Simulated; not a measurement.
**LaNiC2 (Amm2): equation of state**

The task here is to estimate one member of a computed series from the others.

Computed with an electronic-structure code (DFT PBE, scalar-relativistic, plane waves, PAW, unless a step's input says otherwise).

**The starting structure**

The structure is orthorhombic, space group Amm2 (No. 38). Conventional cell: a = 4.003 Å, b = 4.568 Å, c = 6.130 Å, α = 90.00°, β = 90.00°, γ = 90.00°. La (site symmetry mm2) is surrounded by 8 C at 2.80 to 2.84 Å and 6 Ni at 3.11 Å. Around Ni (site symmetry mm2) lie 4 C at 1.98 to 2.03 Å. Around C (site symmetry m) lie 1 C at 1.36 Å.

As a file:

```
CELL_PARAMETERS angstrom
4.00264 0.00000 0.00000
0.00000 2.28387 3.06480
0.00000 -2.28387 3.06480
ATOMIC_POSITIONS crystal
La 0.00000 0.00035 0.00035
Ni 0.50000 0.61247 0.61247
C 0.50000 0.45018 0.15200
C 0.50000 0.15200 0.45018
```

This cell comes from an earlier session at PBE: 14.008 Å³/atom at 0.01 GPa, on a 10×12×12 mesh.

Volume factors to run: 0.980, 1.020, 0.960, 1.040.

The first run:

input.yaml

```yaml
crystal:
  lattice:
    - [3.9757780272, 0.0, 0.0]
    - [0.0, 2.2685369229, 3.044233728]
    - [0.0, -2.2685369229, 3.044233728]
  atoms:
    - { symbol: La, position: [0.0, 0.0003501511, 0.0003501511] }
    - { symbol: Ni, position: [0.5, 0.6124740668, 0.6124740668] }
    - { symbol: C, position: [0.5, 0.4501781255, 0.1519966567] }
    - { symbol: C, position: [0.5, 0.1519966567, 0.4501781255] }
basis:
  ecutwfc: 420
  ecutrho_ratio: 4
kpoints:
  mp_grid: { grid: [10, 12, 12] }
hamiltonian:
  xc: pbe
scf:
  occupations: { method: gaussian, width: 0.05 }
output:
  forces: true
  stress: true
  eigenvalues: true
relax:
  f_tol: 0.01
  max_steps: 40
  cell: { stress_tol: 0.1, fix: [volume] }
```

Command:

```console
$ dft run input.yaml --threads 2 --pin off --max-ram 5120MiB --backend cpu --events-out ev --progress --plain --runs-dir out
```

Among the steps run: At 0.980 of the relaxed volume; Volume × 1.020; Volume × 0.960; Volume × 1.040.

One table of the session follows, with a row left open; its other results are not shown here.

It belongs to the step «The fit». 

```
volume (Å³/atom)  energy (meV/atom)  pressure (GPa)
          13.448               9.76            5.79
          13.728                  ?               ?
          14.008               0.00            0.01
          14.289               2.18           -2.44
          14.569               8.39           -4.62
```

**Question.** Estimate the row for volume (Å³/atom) = 13.728.

Worked estimate for «energy (meV/atom)». A straight line through the neighbours (13.448, 9.76) and (14.008, 0.00) gives 9.76 + (0.00 − 9.76) × (13.728 − 13.448) / (14.008 − 13.448) = 4.88; a parabola fitted to 3 rows on both sides gives 2.53.

**Answer.** energy (meV/atom): 2.36; pressure (GPa): 2.74. In «energy (meV/atom)» the line misses by +2.52 and the parabola by +0.17.

Wall time of the runs with 4 atoms in the input, where recorded: PBE single point, 2.2 min; PBE fixed-volume relaxation (4 runs), 2.4 to 2.9 min each. They ran on 2 threads of Intel Xeon Platinum 8259CL (Skylake/Cascade Lake). This isn't a like-for-like benchmark. The hosts were shared, so the times are rough. The program was a development build.
